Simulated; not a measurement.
## PbI₂: stiffness from a series of strains

```
CELL_PARAMETERS angstrom
4.55500 0.00000 0.00000
-2.27750 3.94475 0.00000
0.00000 0.00000 6.97700
ATOMIC_POSITIONS crystal
Pb 0.00000 0.00000 0.00000
I 0.33333 0.66667 0.26500
I 0.66667 0.33333 0.73500
```

Atoms are numbered in the order listed.

The cell is COD entry 9009114, as deposited and not checked against the literature; nothing was relaxed.

Spin–orbit coupling is left out, though it moves levels of the heavy atoms by tenths of an eV or more.

Theory: DFT, PBEsol, all-electron LAPW, scalar-relativistic.

The runs use a Γ-centred 8×8×5 k mesh, Fermi–Dirac smearing of 0.02 eV, basis error target 1 meV/atom, no spin polarisation.

The strain is applied along the Cartesian axes of the cell as listed (the other components stay zero). Fractional coordinates are held (clamped ions).

σ is the change of stress from the unstrained cell, whose pressure is 0.06 GPa (positive in compression); in σ tension is positive, so slopes are stress–strain coefficients at that pressure.

Only quantities that a quadratic follows smoothly over the whole series are listed; rougher ones are left out.

```
    εzz  σzz (GPa)  σxx (GPa)
-0.0200      -0.73      -0.50
-0.0100      -0.36      -0.24
 0.0000       0.00       0.00
 0.0200       0.69       0.44
```

(1) Fit the series and read off the stiffness at zero strain.

(2) One run, at εzz = 0.0100, is withheld. Predict its row.

Results:

(1) Least-squares fits y = p0 + p1 x + p2 x² to the rows give σzz (GPa): p1 = 35.5, p2 = -50; σxx (GPa): p1 = 23.5, p2 = -77. So C33 = 35 GPa and C13 = 23 GPa, for these axes.

(2) The fits give 0.35, 0.23; the run gave 0.35, 0.23.

Time and hardware: 5 timed runs behind this (inputs of 3 atoms) needed 12 to 69 s of wall time each (median 13 s), on one thread of AMD EPYC 7R43 (Zen 3) or AMD EPYC 9R45 (Zen 5). Launch command: `dft run input.yaml --threads 1 --pin off --max-ram 4096MiB --backend cpu --events-out ev --progress --plain --runs-dir out`. The hosts were shared with other jobs. The program was a development build.
